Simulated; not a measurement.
Input file:

```yaml
crystal:
  lattice:
    - [2.6184763987, 0.0, 0.0]
    - [0.0, 2.6184763987, 0.0]
    - [0.0, 0.0, 2.6184763987]
  atoms:
    - { symbol: Be, position: [0.0, 0.0, 0.0] }
    - { symbol: Co, position: [0.5, 0.5, 0.5], spin: 0.47 }
basis:
  ecutwfc: 420
kpoints:
  mp_grid: { grid: [16, 16, 16] }
hamiltonian:
  xc: pbe
scf:
  occupations: { method: gaussian, width: 0.1 }
output:
  forces: true
  stress: true
  eigenvalues: true
  populations: true
magnetization:
  spin_polarized: true
```

Launched with
```bash
dft run input.yaml --threads 1 --pin off --max-ram 2560MiB --backend cpu --events-out ev --progress --plain --runs-dir out
```

Level of theory: DFT PBE, scalar-relativistic, plane waves, PAW.

Part of what the program printed, abridged (final results; tables in files aren't shown):

```
SCF 1 converged in 11 iterations: F = -5219.508956 eV  dr2 = 2.39e-9
the search or the solves at the SCF's close seem to have found levels that the self-consistency loop had missed (the run counts 1). By its estimate they hold under 1e-12 electrons; where the run keeps them, the occupations were computed again with them
SCF converged after 11 iterations
Magnetization: 0.4158 μB (9.7079 up, 9.2921 down)
Absolute magnetization: 0.4918 μB (∫|ρ↑−ρ↓|, with the PAW one-centre terms)
Spin contamination: 0.0033 ħ² per cell (⟨S²⟩ above its minimum at these occupations)
Per-site moments (μB) at R_I (Å): [(-0.02256008, 0.93541267), (0.44522447, 0.93541267)]
Free energy (F): -5219.508956 eV
Harris-Foulkes:  -5219.508956 eV  (|F-HF|=2.07e-9)
Internal energy: -5219.500488 eV  (E = F + TS)
E sigma→0 (E₀):  -5219.504722 eV
Entropy (-TS):   -0.008468 eV (-4.234 meV/atom)
Fermi energy:    14.186565 eV
--- Per-component energies (eV) ---
  E_band       = -291.713151
  E_kinetic    = 476.857281
  E_local      = -3419.961545  (includes V_loc(G=0)·N_el)
  E_nonlocal   = 458.532904
  E_hartree    = 1455.484708
  E_xc         = -179.472874
  E_vxc        = -226.935973  (∫ρ·V_xc dr)
  E_paw        = -1575.160652  (= ΣΔE_a)
  E_vpaw       = -491.171623  (= ΣTr[D̂ρ^β])
  E_aug_tail   = 0.000125  (compensation charges beyond the density's cutoff)
  E_ewald      = -2435.780437
  E_smearing   = -0.008468  (= −TS)
--- Forces (eV/Å), atoms counted from 1 ---
  atom   1  Be     0.00000000     0.00000000     0.00000000
  atom   2  Co     0.00000000     0.00000000     0.00000000
--- Stress (GPa, compression-positive) ---
       -5.501925       0.000000       0.000000
        0.000000      -5.501925       0.000000
        0.000000       0.000000      -5.501925
  P = ⅓ Tr σ = -5.5019 GPa (-55.019 kbar)
--- Band table (eV; the first three rows and the last of 330) ---
  k-point 0 ↑: bands = ["-80.5354", "-43.7675", "-43.7675", "-43.7675", "4.7021", "11.4370", "11.4370", "13.8856", "13.8856", "13.8856", "21.7261", "21.7261", "21.7261", "29.1271"]
  k-point 1 ↑: bands = ["-80.5350", "-43.7715", "-43.7672", "-43.7672", "4.7809", "11.4463", "11.4540", "13.8321", "13.8321", "13.8891", "21.2665", "21.8550", "21.8550", "29.1350"]
  k-point 2 ↑: bands = ["-80.5339", "-43.7830", "-43.7662", "-43.7662", "5.0149", "11.4657", "11.5025", "13.6858", "13.6858", "13.8993", "20.1849", "22.2274", "22.2274", "29.1583"]
  k-point 164 ↓: bands = ["-79.9818", "-43.3382", "-43.3382", "-43.3382", "10.5408", "10.5408", "10.5408", "15.0563", "15.0563", "20.7538", "20.7538", "20.7538", "21.4209", "21.4209"]
--- Löwdin populations: 2 sites ---
  site symbol q [e]    m [muB]
     0     Be      1.0323    -0.0059
     1     Co     17.2151     0.4499
  spilling = 0.039612 (of n_electrons = 19.000000)
```

Self-consistency was reached.

It took 6.8 s on 1 thread of Arm Neoverse V2, with other jobs on the host, peak memory 0.35 GiB.